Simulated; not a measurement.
Elastic constants of BW: input and output

All numbers below come from DFT PBE, scalar-relativistic, plane waves, PAW.

Launched with:
```bash
dft run input.yaml --threads 1 --pin off --max-ram 3072MiB --backend cpu --events-out ev --progress --plain --runs-dir out
```

Input (bare energies are in eV):
```yaml
crystal:
  lattice:
    - [1.5903924704, -4.2578145791, 0.0]
    - [1.5903924704, 4.2578145791, 0.0]
    - [0.0, 0.0, 3.1012588037]
  atoms:
    - { symbol: B, position: [0.5609453429, 0.4390546571, 0.25] }
    - { symbol: B, position: [0.4390546571, 0.5609453429, 0.75] }
    - { symbol: W, position: [0.8556006337, 0.1443993663, 0.25] }
    - { symbol: W, position: [0.1443993663, 0.8556006337, 0.75] }
basis:
  ecutwfc: 420
kpoints:
  mp_grid: { grid: [14, 14, 14] }
hamiltonian:
  xc: pbe
scf:
  occupations: { method: fermi_dirac, width: 0.15 }
output:
  forces: true
  stress: true
  eigenvalues: true
elastic:
  mode: relaxed_ion
  amplitude: 0.005
  stencil: two_point
```

From the output:
```
--- Elastic constants: 6 strain directions × 2 members + reference (group order 8) ---
  dense FFT box of the reference and of every strained cell: 32×32×24
  strains applied: 11, 22, 33, 23, 13, 12; error gains: componentwise 1.00 (the most a stress slope's error grows in a printed constant), spectral 1.00 (1 for all six strains in a standard setting)
  reference relaxed by the batch: 4 steps; max|allowed force component| 2.15e-4 eV/Å at the deck's positions, 2.27e-6 at the last accepted step, 2.27e-6 by the solve of record
  largest displacement 1.8e-5 Å; the constants are those of the deck's cell at these positions:
  atoms:
    - { symbol: B, position: [0.5609432562448736, 0.4390567437551264, 0.25] }
    - { symbol: B, position: [0.4390567437551264, 0.5609432562448736, 0.7499999999999999] }
    - { symbol: W, position: [0.855600301684732, 0.14439969831526778, 0.25] }
    - { symbol: W, position: [0.14439969831526778, 0.855600301684732, 0.7499999999999999] }
  C = ∂σ_k/∂η_j (tension-positive GPa; Voigt order 11 22 33 23 13 12):
       530.302    255.474    219.251      0.000      0.000      0.000
       255.518    510.353    253.114      0.000      0.000      0.000
       219.250    253.053    550.703      0.000      0.000      0.000
         0.000      0.000      0.000    206.750      0.000      0.000
         0.000      0.000      0.000      0.000    244.504      0.000
         0.000      0.000      0.000      0.000      0.000    224.572
  reference stress σ⁰ (GPa):     -0.001     -0.000     -0.003     -0.000     -0.000     -0.000
  C* (energy form; C + prestress term) asymmetry max|C*_kj − C*_jk| = 6.316e-2 GPa — a small one proves nothing (zero by symmetry where the batch's group is 432, −43m or m−3m); a large one is finite-difference/SCF noise where every solve ...
  moduli (Voigt/Reuss/Hill, GPa): K = 338.56/338.49/338.53   G = 192.73/181.98/187.35   E = 474.52   ν = 0.266
  mechanically stable: yes (min eigenvalue of sym C = 206.75 GPa)
  the stresses are not corrected for the forces that the relaxations left standing (`elastic.f_tol`)
  strain η (Voigt 11):  stress-route row diagonal C_11 = 530.30 GPa, energy-path curvature d²(F+E_count+ΔE)/dδ²/Ω₀ = 530.26 GPa
         δ    σ_11 (GPa) F (eV) n_scf n_hpsi n_pw
    -5.000e-3      -2.7083      -21082.9709483      11  192151    833   relax 3 steps, max|allowed force component| 7.38e-6 eV/Å
     5.000e-3       2.5947      -21082.9709960      11  192385    846   relax 3 steps, max|allowed force component| 6.46e-8 eV/Å
  strain η (Voigt 22):  stress-route row diagonal C_22 = 510.35 GPa, energy-path curvature d²(F+E_count+ΔE)/dδ²/Ω₀ = 510.28 GPa
         δ    σ_22 (GPa) F (eV) n_scf n_hpsi n_pw
    -5.000e-3      -2.6217      -21082.9710069      11  191720    834   relax 3 steps, max|allowed force component| 3.43e-5 eV/Å
     5.000e-3       2.4818      -21082.9710678      11  192510    842   relax 3 steps, max|allowed force component| 8.53e-6 eV/Å
  strain η (Voigt 33):  stress-route row diagonal C_33 = 550.70 GPa, energy-path curvature d²(F+E_count+ΔE)/dδ²/Ω₀ = 550.64 GPa
         δ    σ_33 (GPa) F (eV) n_scf n_hpsi n_pw
    -5.000e-3      -2.8069      -21082.9708791      11  190202    834   relax 3 steps, max|allowed force component| 7.46e-7 eV/Å
     5.000e-3       2.7001      -21082.9709277      11  192660    840   relax 3 steps, max|allowed force component| 4.18e-7 eV/Å
  strain η (Voigt 23):  stress-route row diagonal C_44 = 206.75 GPa, energy-path curvature d²(F+E_count+ΔE)/dδ²/Ω₀ = 206.76 GPa
         δ    σ_23 (GPa) F (eV) n_scf n_hpsi n_pw
    -5.000e-3      -1.0337      -21082.9720311      11  314206    837   relax 4 steps, max|allowed force component| 1.14e-6 eV/Å
     5.000e-3       1.0337      -21082.9720311      11  314054    837   relax 4 steps, max|allowed force component| 6.54e-6 eV/Å
  strain η (Voigt 13):  stress-route row diagonal C_55 = 244.50 GPa, energy-path curvature d²(F+E_count+ΔE)/dδ²/Ω₀ = 244.51 GPa
         δ    σ_13 (GPa) F (eV) n_scf n_hpsi n_pw
    -5.000e-3      -1.2225      -21082.9719084      11  314055    836   relax 2 steps, max|allowed force component| 1.86e-5 eV/Å
     5.000e-3       1.2225      -21082.9719084      11  314596    836   relax 4 steps, max|allowed force component| 4.36e-7 eV/Å
  strain η (Voigt 12):  stress-route row diagonal C_66 = 224.57 GPa, energy-path curvature d²(F+E_count+ΔE)/dδ²/Ω₀ = 224.58 GPa
         δ    σ_12 (GPa) F (eV) n_scf n_hpsi n_pw
    -5.000e-3      -1.1229      -21082.9719700      11  337058    836   relax 5 steps, max|allowed force component| 4.51e-6 eV/Å
     5.000e-3       1.1229      -21082.9719700      11  336963    836   relax 5 steps, max|allowed force component| 4.51e-6 eV/Å
```

Time: 30 min on 1 thread of Arm Neoverse V1, with other jobs on the host, peak memory 0.96 GiB.

In a metal, frequencies and elastic constants depend on the k mesh and the smearing, soft modes and shear constants most. Spin–orbit coupling is left out, which can shift energies with elements as heavy as these.